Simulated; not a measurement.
Trends among crystals of one structure type (P6_3mc)

All 5 crystals share space group P6_3mc (No. 186) and the same kinds of sites, 4 atoms in the primitive cell. They are database entries and needn't be the stable phases. The set is a selection: crystals with gaps under 0.25 eV or edges off the refined points were left out. Cells are relaxed by PAW under the functional.

Quantity: Kohn-Sham band edges (the gap between refined extrema, the direct gap on the fine mesh). Level: PBEsol, all-electron LAPW, scalar-relativistic.

| crystal | cell (conventional) | fine k mesh | smearing (eV) | gap (eV) | least direct gap (eV) | electron conductivity mass (mₑ) | ε∞ without local fields (PAW) |
| --- | --- | --- | --- | --- | --- | --- | --- |
| CdTe | a = 4.584, c = 7.519 Å | 8×8×6 | none | 0.68 | 0.68 | 0.058 | 9.25 |
| CuCl | a = 3.717, c = 6.183 Å | 10×10×6 | none | ? | ? | ? | ? |
| CuI | a = 4.188, c = 6.895 Å | 10×10×6 | none | 1.22 | 1.22 | 0.144 | 7.03 |
| AgI | a = 4.559, c = 7.454 Å | 8×8×6 | none | 1.23 | 1.23 | 0.154 | 5.95 |
| MgSe | a = 4.219, c = 6.785 Å | 10×10×6 | none | 2.52 | 2.52 | 0.186 | 5.24 |

Question: What did the calculation give for CuCl?

Answer: gap = 0.60 eV, least direct gap = 0.60 eV, electron conductivity mass = 0.208 mₑ, ε∞ without local fields (PAW) = 5.81.

Known limits: no spin-orbit coupling on heavy atoms (CdTe, CuI, AgI, MgSe); semilocal gaps are low, and light masses and ε∞ follow the gap.

Timing: 15 timed runs behind this (inputs of 4 atoms) needed 13 s to 8.8 min of wall time each (median 1.8 min), on 2 threads of various AMD EPYC, Arm Neoverse and Intel Xeon processors. Launch command: `dft run input.yaml --threads 2 --pin off --max-ram 6144MiB --backend cpu --events-out ev --progress --plain --runs-dir out`. The hosts were shared with other jobs. The program was a development build.
